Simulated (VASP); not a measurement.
The system is Ga2O3.

```
Ga O
1.0
     2.31792    1.25813    4.47427
    -2.55099    1.42870    4.54915
     0.03118   -3.00436    4.61371
Ga O
4 6
Direct
  0.35532 0.35765 0.35486
  0.14258 0.14427 0.14809
  0.64685 0.64193 0.64522
  0.85929 0.85231 0.85450
  0.55159 0.94818 0.25058
  0.24989 0.55250 0.94857
  0.94469 0.25449 0.54970
  0.44761 0.05485 0.74695
  0.74922 0.44350 0.05594
  0.05295 0.75033 0.44558
```

The cell isn't the ideal one: cell sheared at random, sigma 0.03, atoms nudged by 0.01 Å.

| Quantity | Value |
| --- | --- |
| Program | VASP 6.6.1 |
| Task | relaxation of cell and atoms |
| Functional | BLYP |
| Dispersion | D4 |
| Potentials or basis | VASP PAW PBE potentials, release 64 (Ga_d, O) |
| Cutoff | 600 eV |
| k mesh | 5 × 5 × 5 |
| Occupations | fermi-dirac, width 0.05 eV |
| Spin | no spin polarisation |

At the start: pressure 9.4 GPa; volume 9.60 Å³/atom.

Question: Where does the relaxation end?

Answer: Over 12 steps the energy falls by 53.4 meV/atom and the volume is 9.93 Å³/atom (+3.4 %); space group R-3c (No. 167, to 0.05 Å).

The path:
```
step  energy change (eV)  largest force (eV/Å)  pressure (GPa)  volume (Å³)
   1              0.0000                1.0186            9.42        96.04
   2             -0.3520                0.7452           -8.33       103.93
   3             -0.4311                0.3317           -3.67       101.36
   4             -0.5196                0.3383            0.53        99.13
   5             -0.5199                0.3501            0.82        98.99
   6             -0.5309                0.1121           -0.09        99.39
   7             -0.5310                0.1209           -0.21        99.44
   8             -0.5332                0.0490            0.00        99.33
   9             -0.5333                0.0413            0.09        99.31
  10             -0.5337                0.0224           -0.12        99.37
  11             -0.5337                0.0245           -0.07        99.37
  12             -0.5338                0.0087            0.05        99.32
```

Final structure:
```cif
data_structure
_symmetry_space_group_name_H-M 'P 1'
_symmetry_Int_Tables_number 1
_cell_length_a 5.3690
_cell_length_b 5.3666
_cell_length_c 5.3665
_cell_angle_alpha 56.056
_cell_angle_beta 56.036
_cell_angle_gamma 56.044
_cell_volume 99.32
loop_
_atom_site_label
_atom_site_type_symbol
_atom_site_fract_x
_atom_site_fract_y
_atom_site_fract_z
_atom_site_occupancy
Ga1 Ga 0.35644 0.35645 0.35646 1
Ga2 Ga 0.14356 0.14370 0.14348 1
Ga3 Ga 0.64358 0.64356 0.64353 1
Ga4 Ga 0.85643 0.85632 0.85653 1
O1 O 0.55356 0.94673 0.24997 1
O2 O 0.25003 0.55342 0.94656 1
O3 O 0.94643 0.25000 0.55329 1
O4 O 0.44639 0.05325 0.75007 1
O5 O 0.75002 0.44660 0.05340 1
O6 O 0.05355 0.74996 0.44672 1
```

Caveat: the PAW data sets were made with another functional, which shifts forces and pressure a little.

Run time: the BLYP+D4 cell relaxation behind this (10 atoms in its input) took 43 min (wall time) on one MPI rank of Intel Xeon 6975P-C (Granite Rapids). The command was `mpirun -np 1 vasp_std > vasp.out`. The host was shared with other jobs, which can slow a run.
